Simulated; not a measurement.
CaZnC₂O₆: competing structures

Theory: DFT PBE, scalar-relativistic, plane waves, PAW. All cells share a 420 eV cutoff and Γ-centred k meshes spaced at most 0.3 Å⁻¹ (0.19 for metals, 2π included).

These are static lattice energies at zero pressure. The comparison covers the computed candidates alone. For metals, differences of a few meV/atom aren't resolved. Magnetic atoms first started from parallel or listed moments, and other orders weren't tried. A dash marks a run without spin. The functional can misorder magnetic and non-magnetic phases.

```csv
#,started from,space group,atoms,V (Å³/atom),ΔE (meV/atom),gap on mesh (eV),net m per atom / largest site m (μB)
1,database cell,R-3 (No. 148),10,11.1,0,3.97,-
2,sites of a reported K2NaScF6 cell,Fm-3m (No. 225),10,13.8,3142,0.00,0.40 / 1.05
```

The lowest structure: Space group R-3 (No. 148), trigonal, a = 4.865 Å, c = 16.297 Å. Around Ca lie 6 O at 2.39 Å; Zn is coordinated by 6 O at 2.14 Å; C is coordinated by 3 O at 1.30 Å; O is coordinated by 1 C at 1.30 Å. Its energy against the elements is -1.838 eV/atom. Energies over the elements count from the lowest elemental structures computed at the same level (O₂ as a molecule), with no empirical corrections.

```cif
data_structure
_symmetry_space_group_name_H-M 'R-3:H'
_symmetry_Int_Tables_number 148
_cell_length_a 4.8654
_cell_length_b 4.8654
_cell_length_c 16.2973
_cell_angle_alpha 90.000
_cell_angle_beta 90.000
_cell_angle_gamma 120.000
_cell_volume 334.11
loop_
_atom_site_label
_atom_site_type_symbol
_atom_site_symmetry_multiplicity
_atom_site_Wyckoff_symbol
_atom_site_fract_x
_atom_site_fract_y
_atom_site_fract_z
_atom_site_occupancy
Ca1 Ca 3 a 0.00000 0.00000 0.00000 1
Zn1 Zn 3 b 0.33333 0.66667 0.16667 1
C1 C 6 c 0.00000 0.00000 0.24256 1
O1 O 18 f 0.72213 0.74725 0.24400 1
```

The second: Space group Fm-3m (No. 225), cubic, a = 8.208 Å. Ca is coordinated by 6 O at 2.21 Å; Zn is coordinated by 6 O at 1.89 Å; C is coordinated by 12 O at 2.91 Å; O is coordinated by 1 Zn at 1.89 Å and 1 Ca at 2.21 Å.

Time and hardware: 10 of the runs behind this took 2.5 s to 2 min of wall time each (median 50 s), on 1 to 2 threads of Arm Neoverse V1 or Arm Neoverse V2 (where recorded). Among them: PBE cell relaxation (5 runs), 10 s to 2 min each on 1 to 2 threads; PBE relaxation (2 atoms), 87 s on one thread. Launch command of the longest: `dft run input.yaml --threads 1 --pin off --max-ram 2560MiB --backend cpu --events-out ev --progress --plain --runs-dir out`. Each time covers all that its run computed. Some hosts were shared, so the times are rough. The program was a development build.
